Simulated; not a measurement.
Level of theory: DFT PBE, scalar-relativistic, plane waves, PAW.

Settings: cutoff 420 eV, Γ-centred mesh 10×10×12 on the computed 4-atom cell, Gaussian smearing of 0.10 eV; no spin polarisation.

```
Ca Si
1.0
     2.29505   -5.81489    0.00000
     2.29505    5.81489    0.00000
     0.00000    0.00000    4.04540
Ca Si
2 2
Direct
  0.62831 0.37169 0.25000
  0.37169 0.62831 0.75000
  0.93591 0.06409 0.25000
  0.06409 0.93591 0.75000
```

Is this geometry at equilibrium? Which atom feels the largest force?

It isn't. Atom 2 (Ca) feels (0.00, 0.23, 0.00) eV/Å, 0.229 eV/Å in size, and symmetry-related atoms feel the same size.

Give all forces and the stress.

```tsv
atom	Fx	Fy	Fz
Ca1	0.000	-0.229	0.000
Ca2	0.000	0.229	0.000
Si3	0.000	0.118	0.000
Si4	0.000	-0.118	0.000
```
Stress (GPa, compression positive):
```
-3.36  0.00  0.00
 0.00 -4.39  0.00
 0.00  0.00 -4.69
```

Time and hardware: the PBE single point behind this (4 atoms in its input) took 26 s on one thread (processor not recorded). The program was a development build.
